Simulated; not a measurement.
**NaMoO₂ (R-3m): compressed by 3 % along z at fixed volume; anisotropy by the force theorem**

The calculation used an electronic-structure code, DFT, PBE, PAW with the program's default frozen-core files, scalar-relativistic.

Command: `dft run input.yaml --threads 2 --pin off --max-ram 6144MiB --backend cpu --events-out ev --progress --plain --runs-dir out`

```yaml
crystal:
  lattice:
    - [1.6415867002, 0.9477705233, 5.0627373056]
    - [-1.6415867002, 0.9477705233, 5.0627373056]
    - [0.0, -1.8955410465, 5.0627373056]
  atoms:
    - { symbol: Na, position: [0.5, 0.5, 0.5] }
    - { symbol: Mo, position: [0.0, 0.0, 0.0], spin: 1.7 }
    - { symbol: O, position: [0.26510395, 0.26510395, 0.26510395] }
    - { symbol: O, position: [0.73489605, 0.73489605, 0.73489605] }
magnetization:
  spin_polarized: true
kpoints:
  mp_grid: { grid: [8, 8, 8] }
scf:
  occupations: { method: fermi_dirac, width: 0.025 }
  lower_state_search: "off"
hamiltonian:
  xc: pbe
  pseudopotentials: { kind: paw }
output:
  eigenvalues: false
  eigenstates:
    nscf_kmesh: { grid: [12, 12, 12] }
    top_band: c45
    magnetocrystalline_anisotropy:
      directions: [[0.0, 0.0, 1.0], [1.0, 0.0, 0.0], [0.8660254, 0.5, 0.0]]
```

The program prints:

```
settings of this run that can trade accuracy for cost: output.eigenvalues: false. Do not mix this run's numbers with those of runs without the same settings; the input reference describes each key
basis.fft_grid_basis auto: the FFT boxes are laid along the combinations [[1, 0, -1], [0, 1, -1], [0, 0, 1]] of the cell's own vectors, 3.283, 3.283 and 5.406 Å long. The dense box has 24×24×40 points. Along the cell's own vectors, as sized, it would have 40×40×40, 2.78 times as many. Of the 12 symmetry operations that the crystal satisfies within crystal.symmetry.tolerance (time reversal apart; o …
Engine: dft
Pseudopotentials: kind: paw
Pseudopotential: Na, paw, valence charge 9, recommended cutoff 420 eV (normal), Na.paw
Pseudopotential: Mo, paw, valence charge 14, recommended cutoff 420 eV (normal), Mo.paw
Pseudopotential: O, paw, valence charge 6, recommended cutoff 420 eV (normal), O.paw
Functional definition: PBE
  parameter kappa = 0.804
  parameter beta = 0.06672455060314922
  exchange = pbe_x(kappa = kappa, mu = beta*pi^2/3)
  correlation = pbe_c(beta = beta)
Crystal: 4 atoms, lattice volume = 47.261 Å³
Basis set: ecut = 420 eV, 941 PW (Γ), FFT grids on a1−a3, a2−a3, a3
Bands: 23, of which v1, the nominal top of the filled ones, is band 18 counted from 1 (17 counted from 0)
Symmetry: 12 space group operations
Space group: R-3m (ITA 166), of the structure as read, at distance tolerance 3.6e-5 Å
Magnetic group: BNS 166.97 (UNI 1327), of the structure as read, at distance tolerance 3.6e-5 Å
k-points: 65 of 512
Non-local potential: Na, projectors of the file, l = 0: 3, l = 1: 2, l = 2: 1
Non-local potential: Mo, projectors of the file, l = 0: 3, l = 1: 2, l = 2: 2, l = 3: 1
Non-local potential: O, projectors of the file, l = 0: 2, l = 1: 2, l = 2: 1
PAW form: soft (Blöchl's): semilocal exchange-correlation on the pseudo side does not see the compensation charge
PAW one-centre angular grid: Na, 110 points (default); XC on 64 Gauss nodes
PAW one-centre angular grid: Mo, 590 points (default); XC on 64 Gauss nodes
PAW one-centre angular grid: O, 110 points (default); XC on 64 Gauss nodes
Initial density: superposition of atomic densities (chi_scale 0.1, normalization cell, long waves kept (reshape's long-wave potential 0.13 eV rms))
Starting moments: Σ|m| = 1.7 μB on 1 of 4 sites
[...]
Per-site moments (μB) at R_I (Å): [(0.003012558772458095, 0.9958572712691827), (1.7257980757696743, 0.8911295588156761), (0.11782493652888087, 0.8911295588156763), (0.11782493652888079, 0.8911295588156761)]
Free energy (F): -7577.986089 eV
Harris-Foulkes:  -7577.986089 eV  (|F-HF|=9.85e-9)
Internal energy: -7577.986076 eV  (E = F + TS)
E sigma→0 (E₀):  -7577.986082 eV
Entropy (-TS):   -0.000013 eV (-0.003 meV/atom)
Fermi energy:    12.121784 eV
--- Per-component energies (eV) ---
  E_band       = -309.851409
  E_kinetic    = 913.457259
  E_local      = -2764.483907  (includes V_loc(G=0)·N_el)
  E_nonlocal   = 356.896226
  E_hartree    = 953.853247
  E_xc         = -370.342397
  E_vxc        = -467.716117  (∫ρ·V_xc dr)
  E_paw        = -3781.308156  (= ΣΔE_a)
  E_vpaw       = -255.717191  (= ΣTr[D̂ρ^β])
  E_aug_tail   = 0.004835  (compensation charges beyond the density's cutoff)
  E_ewald      = -2886.063182
  E_smearing   = -0.000013  (= −TS)
  E_closure    = -0.000000  (closes the sum)
  Σ components = -7577.986089   (vs F -7577.986089, Δ=0.00e0)
--- Band table (eV; the first three rows and the last of 130) ---
  k-point 0 ↑: bands = ["-50.3261", "-40.2381", "-24.5700", "-24.3874", "-24.3874", "-12.2296", "-12.1142", "-12.1142", "-8.0810", "-6.7531", "4.5561", "5.1914", "5.1914", "8.2031", "8.2031", "8.2716", "10.5062", "10.5062", "11.8246", "13.6333", "15.3117", "15.3117", "17.0283"]
  k-point 1 ↑: bands = ["-50.3222", "-40.2369", "-24.5604", "-24.4362", "-24.3974", "-12.2234", "-12.1360", "-12.1180", "-7.9367", "-6.8413", "4.7755", "5.2358", "5.3357", "7.4400", "7.9013", "8.2991", "10.6972", "10.8605", "11.9357", "14.0541", "14.9356", "15.2556", "17.7731"]
  k-point 2 ↑: bands = ["-50.3126", "-40.2341", "-24.5550", "-24.5342", "-24.4215", "-12.2086", "-12.1859", "-12.1271", "-7.6101", "-7.0190", "5.0534", "5.6400", "5.6536", "6.2637", "7.4687", "8.2218", "10.8393", "11.4106", "11.9091", "13.9928", "15.1955", "15.9661", "18.6219"]
  k-point 64 ↓: bands = ["-48.6744", "-40.2374", "-22.6501", "-22.6076", "-22.6076", "-12.2503", "-12.1148", "-12.1148", "-7.6641", "-6.7505", "5.7336", "5.7336", "6.0513", "7.2361", "8.2618", "8.2618", "12.8557", "12.8557", "13.6942", "16.1035", "16.2886", "16.2886", "16.8161"]
settings of this run that can trade accuracy for cost: output.eigenvalues: false. Do not mix this run's numbers with those of runs without the same settings; the input reference describes each key
```

magnetocrystalline_anisotropy.tsv:

```
# direction_x	direction_y	direction_z	energy_mev	energy_tetrahedra_mev	beyond_first_order_mev	atom_0_mev	atom_1_mev	atom_2_mev	atom_3_mev	spread_mev	spread_tetrahedra_mev	orbital_0_along_direction_mub	orbital_1_along_direction_mub	orbital_2_along_direction_mub	orbital_3_along_direction_mub
# format = dft-magnetocrystalline-anisotropy/3
# nscf_kmesh_grid = 12 12 12
# nscf_kmesh_shift = 0 0 0
# n_bands = 63
# occupation_method = fermi_dirac
# smearing_width_ev = 0.025
# xc_rung = gga
# a1_ang = 1.6416 0.94777 5.0627
# a2_ang = -1.6416 0.94777 5.0627
# a3_ang = 0 -1.8955 5.0627
# atom = 0 Na 0.5 0.5 0.5
# atom = 1 Mo 0 0 0
# atom = 2 O 0.2651 0.2651 0.2651
# atom = 3 O 0.7349 0.7349 0.7349
# kernel_functional = own
# kernel_scale = 1.3129
# goldstone_residual = 0.039027
# bands_end_over_fermi_ev = 44.449
# easy_direction_run = 0
# easy_direction_tetrahedra = 0
0	0	1	0	0	0.0034699	0	0	0	0	0	0	-0.00014177	-0.081553	0.0046083	0.0046083
1	0	0	2.158	2.1582	0.0018358	0.00018436	2.1624	0.016194	0.016194	0.037195	0.037346	-0.00023277	-0.061225	0.0040034	0.0040034
0.86603	0.5	0	2.158	2.1582	0.0018353	0.00018437	2.1624	0.016194	0.016194	0.037029	0.03718	-0.00023277	-0.061225	0.0040034	0.0040034
```

Site moments (μB): Na1 0.00, Mo2 1.73, O3 0.12, O4 0.12. Cell moment 3.00 μB.

The magnetic group in the log treats spin as a scalar label, without spin–orbit coupling.

The runs typed with the search for lower states off end where their start leads. None of this fixes the real material's magnetic order: only patterns that fit the cell were computed, without spin fluctuations and on one mesh and smearing, with a functional that can overstate moments.

It took 65 s on 2 threads of Arm Neoverse V1 (shared host), peak memory 0.7 GiB.
